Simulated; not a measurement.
**In: the effect of functional**

In:

```
CELL_PARAMETERS angstrom
3.37938 0.00000 0.00000
-1.68969 2.92663 0.00000
0.00000 0.00000 5.58164
ATOMIC_POSITIONS crystal
In 0.66667 0.33333 0.75000
In 0.33333 0.66667 0.25000
```

This isn't the form of In at room conditions, which is tetragonal.

The cell isn't the ideal one: volume scaled by 1.04.

Alike in all runs:

```yaml
Program: an electronic-structure code
Task: single point
Potentials_or_basis: all-electron LAPW, scalar-relativistic
Cutoff: 162 eV (chosen from the basis error)
Basis_error_allowed: 0.001 eV/atom
k_mesh: 9 × 9 × 5
Occupations: fermi-dirac, width 0.05 eV
Spin: no spin polarisation
```

```tsv
functional	pressure (GPa)
LDA	-3.9
PBEsol	-2.6
r2SCAN	?
```

Q: What does the run with functional r2SCAN give?

A: Pressure -1.6 GPa.

Timing: 3 timed runs behind this (inputs of 2 atoms) needed 6.4 to 13 s of wall time each, on one thread of Intel Xeon at 2.7 GHz. The hosts were shared, and the program was a development build.
